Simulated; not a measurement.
CF4 on a (001) slab of WS$_{2}$ (R3m (No. 160)), 3 planes, outer planes S (top) and S (bottom), 1 a cell of 34.5 Å², relaxed and still whole (its atoms last):

```xyz
17
Lattice="6.3144 0.0000 0.0000 -3.1572 5.4684 0.0000 0.0000 0.0000 23.3984" Properties=species:S:1:pos:R:3 pbc="T T T"
S     3.1572    1.8228    8.0000
S     1.5786    4.5570    8.0000
S     0.0000    1.8228    8.0000
S    -1.5786    4.5570    8.0000
W     1.5777    0.9109    9.5771
W     0.0000    3.6456    9.5776
W     4.7367    0.9108    9.5769
W     3.1573    3.6470    9.5763
S     3.1576    1.8241   11.1483
S     1.5790    4.5565   11.1551
S    -0.0003    1.8229   11.1554
S    -1.5787    4.5567   11.1553
F     1.8576    1.0440   14.2879
C     3.0090    1.4439   14.8373
F     3.2100    2.7360   14.5606
F     2.9499    1.2749   16.1623
F     4.0178    0.7190   14.3428
```

Level of theory: DFT PBE+D3(BJ), scalar-relativistic, plane waves, PAW. Settings: cutoff 420 eV, Γ-centred mesh 3×3×1 on the computed 17-atom cell, Gaussian smearing of 0.05 eV; no spin polarisation. A dipole correction removes the field between periodic images along c.

It binds with 0.17 eV a molecule against the clean slab and the free molecule (no zero-point or thermal terms); its shortest contact is F–S 3.49 Å. Take first-order desorption with no barrier to adsorption, no reaction on the face and an assumed prefactor of 10^13 s⁻¹.

Question: How long does a molecule stay at 300 K?

Answer: τ = ν⁻¹·exp(E/k_BT) with k_BT = 0.0259 eV: E/k_BT = 6.6, so τ ≈ 7×10^-11 s. At about one hit a site a second (10⁻⁶ mbar) the coverage is near τ × 1 s⁻¹, so a layer needs more than atmospheric pressure.

Question: Where does its peak lie in a desorption experiment heated at 2 K/s?

Answer: The peak obeys E/(k_B·T_p²) = (ν/β)·exp(−E/k_BT_p). Solving gives T_p ≈ 66 K (E/k_BT_p = 30.0). An error of 0.1 eV in E moves it by about 39 K, and larger molecules have larger prefactors, which lowers it.

Question: Is this physisorption or chemisorption?

Answer: The tightest contact, C–S 3.71 Å, is 2.05 times the sum of covalent radii, and deformation and lateral interaction add up to -0.01 eV; under 0.01 e cross the plane between them. This is physisorption.

The reference crystal is a form of WS2, which isn't its usual structure.

Wall time of the runs, where recorded: PBE+D3(BJ) single point (3 runs, 5 to 17 atoms), 5.2 to 27 s each on 2 threads; PBE+D3(BJ) cell relaxation (3 atoms), 29 s on one thread; PBE+D3(BJ) relaxation (5 runs, 5 to 17 atoms), 12 s to 9.4 min each on 2 to 4 threads. They ran on various AMD EPYC and Arm Neoverse processors. Launch command of the longest: `dft run input.yaml --threads 2 --pin off --max-ram 6144MiB --backend cpu --events-out ev --progress --plain --runs-dir out`. The times give a sense of scale, and aren't a controlled comparison. The hosts were shared with other jobs. The program was a development build.
